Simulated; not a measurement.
# CdS: levels along high-symmetry lines

```yaml
crystal:
  lattice:
    - [0.00000, 2.91000, 2.91000]
    - [2.91000, 0.00000, 2.91000]
    - [2.91000, 2.91000, 0.00000]
  atoms:
    - { symbol: Cd, position: [0.00000, 0.00000, 0.00000] }
    - { symbol: S, position: [0.75000, 0.75000, 0.75000] }
```

Atoms are numbered in the order listed.

The cell is COD entry 1011260, as deposited and not checked against the literature; nothing was relaxed. It is an old determination, and later ones may differ.

Method: DFT, PBE, all-electron LAPW, scalar-relativistic.

Settings: a Γ-centred 9×9×9 k mesh, Fermi–Dirac smearing of 0.03 eV, basis error target 0.5 meV/atom, no spin polarisation.

Points in fractions of the reciprocal vectors of this cell: Γ (0, 0, 0), X (-0.5, -0.5, 0), U (-0.375, -0.375, 0.25), K (-0.375, 0, 0.375), L (0, 0, 0.5), W (-0.5, -0.25, 0.25). The path joins them by straight lines in the order Γ–X–U–K–Γ–L–W–X; legs that retrace an earlier one aren't tabulated. Energies are in eV from the top of the valence band.

Q: Is there a gap, and where are the band edges?

A: 1.16 eV, direct at Γ.

Q: List the levels between -14 and 6.5 eV at the symmetry points.

A: 
Γ: -12.41, -7.75 (×3), -7.26 (×2), 0.00 (×3), 1.16
X: -11.84, -7.53, -7.39 (×2), -7.17, -6.81, -3.98, -1.90 (×2), 3.55, 4.36
U: -11.85, -7.55, -7.45, -7.35, -7.21, -6.67, -3.96, -2.56, -1.54, 4.24, 5.46
K: -11.85, -7.55, -7.45, -7.35, -7.21, -6.67, -3.96, -2.56, -1.54, 4.24, 5.46
L: -11.97, -7.63 (×2), -7.22 (×2), -6.87, -4.44, -0.76 (×2), 3.02
W: -11.84, -7.51, -7.49, -7.30, -7.25, -6.62, -3.93, -2.29, -2.21, 5.43, 5.45

Time and hardware: the run behind this (2 atoms in its input) took 21 s of wall time on one thread of Arm Neoverse V2, with a peak memory of 0.3 GiB. Command: `dft run input.yaml --threads 1 --pin off --max-ram 2048MiB --backend cpu --events-out ev --progress --plain --runs-dir out`. The host was shared, and the program was a development build.
